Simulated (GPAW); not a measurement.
# TiO (P-6m2) in GPAW: further runs

Aim: see how the results for TiO move with the level of theory and the settings. Levels: BLYP, PBEsol, PBEsol+U. Tasks: band structure, optical spectrum, eps q, dielectric tensor, optical spectrum by the Bethe-Salpeter equation.

All numbers are computed with GPAW 26.7.0; they aren't measurements. Logs are shortened: lines on timing, memory, paths and dates and some standing lists are left out, and cuts for length are marked. The log counts tension as positive stress, the text compression.

**1. The structure**

It takes space group P-6m2 (No. 187, hexagonal). Conventional cell: a = 3.031 Å, b = 3.031 Å, c = 3.238 Å, α = 90.00°, β = 90.00°, γ = 120.00°. Ti (site symmetry -6m2) has 6 O at 2.38 Å as nearest neighbours. O (site symmetry -6m2) is surrounded by 6 Ti at 2.38 Å.

**2. Band structure, BLYP**

run.py reads:

```python
from ase import Atoms
from ase.dft.bandgap import bandgap
from ase.io import write
from ase.units import Bohr, GPa
from gpaw import GPAW, PW, setup_paths
from gpaw.elf import elf_from_dft_calculation

setup_paths.insert(0, '.')

atoms = Atoms(['Ti', 'O'],
              cell=[[3.031, 0.0, 0.0],
                    [-1.5155, 2.6249229989, 0.0],
                    [0.0, 0.0, 3.2377]],
              scaled_positions=[[0.6666666667, 0.3333333333, 0.0],
                                [0.0, 0.0, 0.5]],
              pbc=True)

calc = GPAW(mode=PW(800),
            xc='BLYP',
            kpts={'size': (10, 10, 8), 'gamma': True},
            occupations={'name': 'fermi-dirac', 'width': 0.05},
            nbands=19,
            convergence={'density': 1e-05, 'energy': 1e-05},
            eigensolver='davidson',
            maxiter=150,
            txt='gpaw.txt')
atoms.calc = calc
energy = atoms.get_potential_energy()
forces = atoms.get_forces()
stress = atoms.get_stress()
calc.write('gs.gpw')
write('result.traj', atoms)
print(f'Energy: {energy:.6f} eV')
print('Forces (eV/A):')
print(forces.round(4))
print('Stress (GPa):', (stress / GPa).round(3))
print('Fermi level:', round(calc.get_fermi_level(), 4), 'eV')
print(f'Gap: {bandgap(calc)[0]:.4f} eV, direct: {bandgap(calc, direct=True)[0]:.4f} eV')

# fields on the real-space grid
write('density.cube', atoms, data=calc.get_pseudo_density() * Bohr**3)
write('potential.cube', atoms, data=calc.get_electrostatic_potential())
write('elf.cube', atoms, data=elf_from_dft_calculation(calc).data)

path = atoms.cell.bandpath('GMKGALHA,LM,KH', npoints=80, eps=1e-4)
bs_calc = calc.fixed_density(kpts=path, symmetry='off', nbands=28,
                             convergence={'bands': 'CBM+6.0', 'eigenstates': 1e-6}, txt='bands.txt')
bs = bs_calc.band_structure()
bs.write('bs.json')
print(f'Gap on the path: {bandgap(bs_calc)[0]:.4f} eV')
```

Potentials or basis: PAW data sets generated in the run's folder for this functional, pw.

On the command line:

```console
> gpaw-setup -f BLYP O Ti
> OMP_NUM_THREADS=1 python run.py
```

gpaw.txt:

```text
__  _  _
 | _ |_)|_||  |
 |__||  | ||/\| - 26.7.0

Input parameters:
  mode=PW(ecut=800.0),
  convergence={'density': 1e-05, 'energy': 1e-05},
  eigensolver=Davidson(niter=2),
  kpts=MonkhorstPack(size=(10, 10, 8), gamma=True),
  maxiter=150,
  nbands=19,
  occupations=Occupations(name='fermi-dirac', width=0.05),
  xc=XC(name='BLYP')

Diagonalizing LCAO Hamiltonian
Converting LCAO to pw mode

       O

            Ti

Atoms  # Å, Bohr magnetons
|   | symbol |        x |        y |        z |    initial magnetic moments |
|---|--------|----------|----------|----------|-----------------------------|
| 0 |     Ti | 1.515500 | 0.874974 | 0.000000 | ( 0.0000,  0.0000,  0.0000) |
| 1 |      O | 0.000000 | 0.000000 | 1.618850 | ( 0.0000,  0.0000,  0.0000) |

Unit cell  # Å
| periodic |         x |        y |        z |  lengths |     angles |
|----------|-----------|----------|----------|----------|------------|
|      yes |  3.031000 | 0.000000 | 0.000000 | 3.031000 |  90.000000 |
|      yes | -1.515500 | 2.624923 | 0.000000 | 3.031000 |  90.000000 |
|      yes |  0.000000 | 0.000000 | 3.237700 | 3.237700 | 120.000000 |

Number of symmetries: 12
Symmetry operations  # r_c * U_cc + t_c -> r_c
|    | kind |            matrix            |
|----|------|------------------------------|
|  0 |  σ   |  1, 1, 0,  0,-1, 0,  0, 0, 1 |
|  1 |  C2  |  1, 1, 0,  0,-1, 0,  0, 0,-1 |
|  2 |  E   |  1, 0, 0,  0, 1, 0,  0, 0, 1 |
|  3 |  σ   |  1, 0, 0,  0, 1, 0,  0, 0,-1 |
|  4 |  C3  |  0, 1, 0, -1,-1, 0,  0, 0, 1 |
|  5 |  S3  |  0, 1, 0, -1,-1, 0,  0, 0,-1 |
|  6 |  σ   |  0,-1, 0, -1, 0, 0,  0, 0, 1 |
|  7 |  C2  |  0,-1, 0, -1, 0, 0,  0, 0,-1 |
|  8 |  σ   | -1, 0, 0,  1, 1, 0,  0, 0, 1 |
|  9 |  C2  | -1, 0, 0,  1, 1, 0,  0, 0,-1 |
| 10 |  C3  | -1,-1, 0,  1, 0, 0,  0, 0, 1 |
| 11 |  S3  | -1,-1, 0,  1, 0, 0,  0, 0,-1 |

BZ-sampling:
  Number of BZ points: 800
  Number of IBZ points: 70

  Monkhorst-Pack size: [10, 10, 8]
  Monkhorst-Pack shift: [0.05, 0.05, 0.0625]

K-points  # in reciprocal-cell coordinates
|     |                                coordinates |     weight |
|-----|--------------------------------------------|------------|
|   0 | (  0.00000000,   0.00000000,   0.00000000) | 0.00125000 |
|   1 | (  0.00000000,   0.00000000,   0.12500000) | 0.00250000 |
|   2 | (  0.00000000,   0.00000000,   0.25000000) | 0.00250000 |
|   3 | (  0.00000000,   0.00000000,   0.37500000) | 0.00250000 |
|   4 | (  0.00000000,   0.00000000,   0.50000000) | 0.00125000 |
|   5 | (  0.10000000,   0.00000000,   0.00000000) | 0.00750000 |
|   6 | (  0.10000000,   0.00000000,   0.12500000) | 0.01500000 |
|   7 | (  0.10000000,   0.00000000,   0.25000000) | 0.01500000 |
|   8 | (  0.10000000,   0.00000000,   0.37500000) | 0.01500000 |
|   9 | (  0.10000000,   0.00000000,   0.50000000) | 0.00750000 |
| ... |                                            |            |
|  69 | (  0.50000000,   0.50000000,   0.50000000) | 0.00375000 |

Plane wave coefficients: 1334
Cutoff: 800.0 eV

Spin-components: 1 (collinear spins)
Bands:           19
Projectors:      11
Spin-degeneracy: 2
Datatype:        complex128

Parallelization:
  kpt:    1
  domain: 1
  band:   1

Density:
  Valence electrons: 18.0
  Components: 1
  Grid points: [20 20 24]
  Charge: 0.0  # |e|

Potential:
  Grid points: [20 20 24]

species:
  Ti:
    name:    Titanium
    Z:       22.0
    valence: 12
    core:    10
    charge:  0.0  # [|e|]
    compensation charges:
      type: gauss
      rc: 0.38  # [Å]
      lmax: 2
    cutoffs:
      filter: 2.23  # [Å]
      core: 1.02  # [Å]
    projectors
    | kind |    occ | energy [eV] | rcut [Å] |
    |------|--------|-------------|----------|
    |   3s |  2.000 |     -62.322 |    1.270 |
    |   4s |  2.000 |      -4.336 |    1.270 |
    |   3p |  6.000 |     -38.633 |    1.058 |
    |   4p |  0.000 |      -1.339 |    1.058 |
    |   3d |  2.000 |      -4.136 |    1.058 |
    |    d |        |      23.076 |    1.058 |

    Using partial waves for Ti as LCAO basis

  O:
    name:    Oxygen
    Z:       8.0
    valence: 6
    core:    2
    charge:  0.0  # [|e|]
    compensation charges:
      type: gauss
      rc: 0.21  # [Å]
      lmax: 2
    cutoffs:
      filter: 1.17  # [Å]
      core: 0.83  # [Å]
    projectors
    | kind |    occ | energy [eV] | rcut [Å] |
    |------|--------|-------------|----------|
    |   2s |  2.000 |     -23.831 |    0.688 |
    |   2p |  4.000 |      -9.023 |    0.598 |
    |    s |        |       3.380 |    0.688 |
    |    p |        |      18.189 |    0.598 |
    |    d |        |       0.000 |    0.619 |

    Using partial waves for O as LCAO basis

Reference energy: -25274.315452  # eV

eigensolver:
  Davidson
  Converge bands: occupied
  niter=2

density mixing:
  MSR1-Mixer
  Pratt-step length: 0.05
  Maximum mixing coefficient: 0.75
  Old densities: 10
  SVD Regularization: 0.005
  Good broyden scale: 1.0
  Trust region scale: 1.0
  Backstep threshold: 4.0
  History deletion threshold: 6.0
  Fourier metric: weight=20.0, sigma=0.015

occupation numbers:
  Fermi-Dirac:
    width: 0.0500  # eV

poisson solver:
  ecut: 6400.0  # eV

xc functional:
  name: BLYP with 2 nearest neighbor stencil

convergence criteria:
- Maximum integral of absolute [dens]ity change: 1e-05 electrons / valence electron
- Maximum [total energy] change in last 3 cyles: 1e-05 eV / valence electron
- Maximum integral of absolute [eigenst]ate change: 4e-08 eV^2 / valence electron
maximum number of iterations: 150

SCF iterations
|iter     | |      energy | eigst |  dens |
|---------|-|-------------|-------|-------|
|iter:   1| |  -16.133542 | -0.11 |       |
|iter:   2| |  -15.661598 | -1.90 | -0.97 |
|iter:   3| |  -14.923286 | -1.54 | -1.05 |
|iter:   4| |  -14.919983 | -2.94 | -1.51 |
|iter:   5| |  -14.940964 | -2.93 | -1.69 |
|iter:   6| |  -14.939743 | -3.79 | -2.40 |
|iter:   7| |  -14.939780 | -5.00 | -2.89 |
|iter:   8| |  -14.939794c| -5.68 | -3.47 |
|iter:   9| |  -14.939795c| -6.96 | -4.12 |
|iter:  10| |  -14.939795c| -8.20c| -4.79 |
|iter:  11| |  -14.939795c| -8.96c| -5.19c|

Converged in 11 steps
Energy contributions relative to reference atoms: (reference = -25274.315452)

Energy contributions:
  Kinetic:           1.286667
  Coulomb:          -4.874855
  Zero:              0.153816
  External:          0.000000
  Xc:              -11.505019
  Entropy:          -0.000809
  Spinorbit:         0.000000
  ----------------------------
  Free energy:     -14.940199
  Extrapolated:    -14.939795

dipole moment: (-1.793612, -8.781352, -10.281194)  # |e|*Ang

Fermi level: 8.354
Eigenvalues  # (at kpt = [0.000, 0.000, 0.000])
| band index |      eig [eV] | occ [0-2] |
|------------|---------------|-----------|
|          0 |       -49.504 |     2.000 |
|          1 |       -25.880 |     2.000 |
|          2 |       -25.571 |     2.000 |
|          3 |       -25.571 |     2.000 |
|          4 |       -11.114 |     2.000 |
|          5 |         4.001 |     2.000 |
|          6 |         4.594 |     2.000 |
|          7 |         4.594 |     2.000 |
|          8 |         6.105 |     2.000 |
|          9 |         9.208 |     0.000 |
|         10 |         9.342 |     0.000 |
|         11 |         9.342 |     0.000 |
|         12 |         9.848 |     0.000 |
|         13 |         9.848 |     0.000 |
|         14 |        21.220 |     0.000 |
|         15 |        22.845 |     0.000 |
|         16 |        24.471 |     0.000 |
|        ... |               |           |
|         18 |        26.337 |     0.000 |

No gap
No difference between direct/indirect transitions

Forces  # eV/Ang
|       x |       y |       z |
|---------|---------|---------|
| 0.00000 | 0.00000 | 0.00000 |  # Ti   0
| 0.00000 | 0.00000 | 0.00000 |  # O    1

Stress tensor  # eV/Ang^3
|        x |        y |        z |
|----------|----------|----------|
| 0.150794 | 0.000000 | 0.000000 |
| 0.000000 | 0.150794 | 0.000000 |
| 0.000000 | 0.000000 | 0.275226 |

# Writing to gs.gpw (mode='')
```

Wall time 36 s (1 thread of Arm Neoverse V2, shared host); peak memory 0.27 GiB.

Results:

- Free energy: -14.9402 eV
- Pressure: -30.8 GPa
- Band gap along the path: none (metal or under the smearing width)

Levels at the corners of the path, in eV from the Fermi level:
```tsv
point	band 5	band 6	band 7	band 8	band 9	band 10	band 11	band 12	band 13	band 14
Γ	-19.47	-4.35	-3.76	-3.76	-2.25	0.85	0.99	0.99	1.49	1.49
M	-18.73	-6.58	-4.92	-3.77	-1.56	1.16	1.45	1.90	2.11	4.74
K	-18.64	-5.79	-5.31	-4.90	-0.04	0.40	0.65	0.93	2.58	8.14
Γ	-19.47	-4.35	-3.76	-3.76	-2.25	0.85	0.99	0.99	1.49	1.49
A	-18.98	-7.14	-3.54	-3.54	0.02	0.09	0.09	1.60	1.60	5.73
L	-18.71	-5.89	-5.82	-4.46	-0.75	1.04	1.78	2.08	2.41	6.24
H	-18.67	-5.96	-5.75	-4.77	-0.28	1.14	1.60	2.14	2.46	7.12
A	-18.98	-7.14	-3.54	-3.54	0.02	0.09	0.09	1.60	1.60	5.73
L	-18.71	-5.89	-5.82	-4.46	-0.75	1.04	1.78	2.08	2.41	6.24
M	-18.73	-6.58	-4.92	-3.77	-1.56	1.16	1.45	1.90	2.11	4.74
K	-18.64	-5.79	-5.31	-4.90	-0.04	0.40	0.65	0.93	2.58	8.14
H	-18.67	-5.96	-5.75	-4.77	-0.28	1.14	1.60	2.14	2.46	7.12
```

Caveat: the pressure on the cell as given is tens of GPa; semilocal functionals often make such compounds metallic where correlation or magnetic order opens a gap, which also shifts bond lengths.

[end of part 1 of 5]
